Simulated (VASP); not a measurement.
# MgO (P-6m2) in VASP: notebook, part 2 of 2

VASP 6.6.1.

### 5 Single point, PBE

INCAR

```
ADDGRID = False
ALGO = Normal
EDIFF = 1E-7
ENCUT = 600
GGA = PE
ISIF = 2
ISMEAR = 0
LASPH = True
LCHARG = False
LREAL = False
LWAVE = False
NELM = 100
PREC = Accurate
SIGMA = 0.05
```

KPOINTS

```
k-points
0
Gamma
  11 11 10
```

POSCAR

```
MgO
1.0
    2.9380209034      0.0000000000      0.0000000000
   -1.4690104517      2.5444007392      0.0000000000
    0.0000000000      0.0000000000      2.6796800000
Mg O
1 1
Direct
    0.0000000000      0.0000000000      0.0000000000
    0.3333333333      0.6666666667      0.5000000000
```

Potentials or basis: VASP PAW PBE potentials, release 64 (Mg, O_h).

Started as:

```console
cat potpaw_PBE.64/Mg/POTCAR potpaw_PBE.64/O_h/POTCAR > POTCAR
mpirun -np 1 vasp_std > vasp.out
```

OUTCAR:

```text
EDIFF = 1E-7
   ENCUT = 600
   GGA = PE
   ISIF = 2
   ISMEAR = 0
   LASPH = True
   LREAL = False
   NELM = 100
   PREC = Accurate

 Found     96 irreducible k-points:

 Following reciprocal coordinates:
            Coordinates               Weight
  0.000000  0.000000  0.000000      1.000000
  0.090909  0.000000  0.000000      6.000000
  0.181818  0.000000  0.000000      6.000000
  0.272727  0.000000  0.000000      6.000000
  0.363636  0.000000  0.000000      6.000000
  0.454545  0.000000  0.000000      6.000000
   k-points           NKPTS =     96   k-points in BZ     NKDIM =     96   number of bands    NBANDS=      8
   number of dos      NEDOS =    301   number of ions     NIONS =      2
   total plane-waves  NPLWV =  13824
   dimension x,y,z NGX =    24 NGY =   24 NGZ =   24
   dimension x,y,z NGXF=    48 NGYF=   48 NGZF=   48
   ions per type =               1   1
   NGX,Y,Z   is equivalent  to a cutoff of  13.58, 13.58, 14.89 a.u.
   NGXF,Y,Z  is equivalent  to a cutoff of  27.16, 27.16, 29.78 a.u.
 SYSTEM =  unknown system
   PREC   = accura    normal or accurate (medium, high low for compatibility)
   ISTART =      0    job   : 0-new  1-cont  2-samecut
   ICHARG =      2    charge: 1-file 2-atom 10-const
   ISPIN  =      1    spin polarized calculation?
   LNONCOLLINEAR =      F non collinear calculations
   LSORBIT =      F    spin-orbit coupling
   LASPH  =      T    aspherical Exc in radial PAW
   ENCUT  =  600.0 eV  44.10 Ry    6.64 a.u.   5.87  5.87  5.35*2*pi/ulx,y,z
   NELM   =    100;   NELMIN=  2; NELMDL= -5     # of ELM steps
   EDIFF  = 0.1E-06   stopping-criterion for ELM
   LREAL  =      F    real-space projection
   EDIFFG = 0.1E-05   stopping-criterion for IOM
   NSW    =      0    number of steps for IOM
   IBRION =     -1    ionic relax: 0-MD 1-quasi-New 2-CG
   NFREE  =      0    steps in history (QN), initial steepest desc. (CG)
   ISIF   =      2    stress and relaxation
   ISYM   =      2    0-nonsym 1-usesym 2-fastsym
   POTIM  = 0.5000    time-step for ionic-motion
   TEBEG  =    0.0;   TEEND  =   0.0 temperature during run
   PSTRESS=    0.0 pullay stress
   NELECT =       8.0000    total number of electrons
   NUPDOWN=      -1.0000    fix difference up-down
   EMIN   =  10.00;   EMAX   =-10.00  energy-range for DOS
   EFERMI =   0.00;   METHOD = LEGACY
   ISMEAR =     0;   SIGMA  =   0.05  broadening in eV -4-tet -1-fermi 0-gaus
   EFERMI_NEDOS =   21; number of points for ismear=-14 and -15
   IALGO  =     38    algorithm
   IMIX   =      4    mixing-type and parameters
     AMIX     =   0.40;   BMIX     =  1.00
     AMIX_MAG =   1.60;   BMIX_MAG =  1.00
  volume/ion in A,a.u.               =      10.02        67.59
  Fermi-wavevector in a.u.,A,eV,Ry     =   1.205583  2.278221 19.775115  1.453430
  Thomas-Fermi vector in A             =   2.341275
   LORBIT       =      0    0 simple, 1 ext, 2 COOP (PROOUT), +10 PAW based schemes
   GGA     = PE    functional components
   LHFCALC =     F    Hartree Fock is set to
   AEXX    =    0.0000 exact exchange contribution
   IVDW    =     0    specifies the selected vdW correction
   LEPSILON=     F    determine dielectric tensor
   LRPA    =     F    only Hartree local field effects (RPA)
 non-spin polarized calculation
 Gauss-broadening in eV      SIGMA  =   0.05
  energy-cutoff  :      600.00
  volume of cell :       20.03
 maximum number of plane-waves:       683
 NGX is ok and might be reduce to    24
   NGX = 11   NGY = 11   NGZ = 11

 number of electron       7.9999999 magnetization

 Free energy of the ion-electron system (eV)
  ---------------------------------------------------
  ext. energy  EPLUGINS =         0.00000000
  ---------------------------------------------------
  free energy    TOTEN  =       -11.14114061 eV

  energy without entropy =      -11.14114061  energy(sigma->0) =      -11.14114061

 E-fermi :   3.9323     XC(G=0): -10.7426

 val. band max:        3.6969976723   @ k =   0.3636   0.2727   0.0000
 cond. band min:       6.6420408141   @ k =   0.0000   0.0000   0.0000
 fundamental gap:      2.9450431418
 Fermi energy:         3.9323356984

 k-point     1 :       0.0000    0.0000    0.0000
  band No.  band energies     occupation
      1     -13.8494      2.00000
      2       3.1288      2.00000
      3       3.1288      2.00000
      4       3.3213      2.00000
      5       6.6420      0.00000
      6      15.5578      0.00000
      7      19.2562      0.00000
      8      19.2562      0.00000

 k-point     2 :       0.0909    0.0000    0.0000
  band No.  band energies     occupation
      1     -13.7781      2.00000
      2       2.5502      2.00000
      3       3.0564      2.00000
      4       3.3483      2.00000
      5       7.1908      0.00000
      6      15.5754      0.00000
      7      18.4067      0.00000
      8      19.4718      0.00000

 k-point     3 :       0.1818    0.0000    0.0000
  band No.  band energies     occupation
      1     -13.5800      2.00000
      2       1.4197      2.00000
      3       2.8964      2.00000
      4       3.4242      2.00000
      5       8.2540      0.00000
      6      15.2578      0.00000
      7      17.5879      0.00000
      8      20.0311      0.00000

 k-point     4 :       0.2727    0.0000    0.0000
  band No.  band energies     occupation
      1     -13.3036      2.00000
      2       0.2753      2.00000
      3       2.6934      2.00000
      4       3.5073      2.00000
      5       9.2725      0.00000
      6      14.5136      0.00000
      7      17.4946      0.00000
      8      20.6992      0.00000

 k-point     5 :       0.3636    0.0000    0.0000
  band No.  band energies     occupation
      1     -13.0295      2.00000
      2      -0.6295      2.00000
      3       2.5199      2.00000
      4       3.5933      2.00000
      5       9.9691      0.00000
      6      14.1109      0.00000
      7      17.2640      0.00000
      8      21.2237      0.00000

 k-point     6 :       0.4545    0.0000    0.0000
  band No.  band energies     occupation
      1     -12.8555      2.00000
      2      -1.1147      2.00000
      3       2.4235      2.00000
      4       3.6574      2.00000
      5      10.2487      0.00000
      6      14.2068      0.00000
      7      16.8502      0.00000
      8      21.4895      0.00000

 [... further k-points ...]

------------------------ aborting loop because EDIFF is reached ----------------------------------------

  FORCE on cell =-STRESS in cart. coord.  units (eV):
  Direction    XX          YY          ZZ          XY          YZ          ZX
  --------------------------------------------------------------------------------------
  -------------------------------------------------------------------------------------
  Total       -3.6311292     -3.6311292     -3.5981405      0.0000000     -0.0000000      0.0000000
  in kB     -290.4216261   -290.4216261   -287.7831584      0.0000000     -0.0000000      0.0000000
  external PRESSURE =    -289.5421368 kB  Pullay stress =       0.0000000 kB

 VOLUME and BASIS-vectors are now :
 -----------------------------------------------------------------------------
  energy-cutoff  :      600.00
  volume of cell :       20.03
      direct lattice vectors                 reciprocal lattice vectors
     2.938020903  0.000000000  0.000000000     0.340365175  0.196509926  0.000000000
    -1.469010452  2.544400739  0.000000000     0.000000000  0.393019851  0.000000000
     0.000000000  0.000000000  2.679680000     0.000000000  0.000000000  0.373178887

 POSITION                                       TOTAL-FORCE (eV/Angst)
 -----------------------------------------------------------------------------------
      0.00000      0.00000      0.00000         0.000000      0.000000      0.000000
     -0.00000      1.69627      1.33984        -0.000000      0.000000      0.000000
 -----------------------------------------------------------------------------------
    total drift:                                0.000000     -0.000000     -0.000000

  FREE ENERGIE OF THE ION-ELECTRON SYSTEM (eV)
  ---------------------------------------------------
  free  energy   TOTEN  =       -11.1411406144 eV

  energy  without entropy=      -11.1411406144  energy(sigma->0) =      -11.14114061
```

stdout:

```text
POSCAR found type information on POSCAR MgO
 POSCAR found :  2 types and       2 ions
 scaLAPACK will be used
 LDA part: xc-table for (Slater+PW92), standard interpolation
 POSCAR, INCAR and KPOINTS ok, starting setup
 FFT: planning ... GRIDC
 FFT: planning ... GRID_SOFT
 FFT: planning ... GRID
 WAVECAR not read
 entering main loop
```

Run time: 13 s. Hardware: 1 thread of AMD EPYC 7R13 (Zen 3), shared host; peak memory 0.12 GiB.

The run converged, but a check on its numbers failed (symmetry, net force, bounds or a known fault of this set-up), so they aren't taken as properties of the crystal.

Caveat: the cutoff lies under the usual one of these potentials, so the numbers hold a large basis-set error; the pressure on the cell as given is tens of GPa; an odd mesh through Γ misses points on the zone boundary, where band edges often lie.
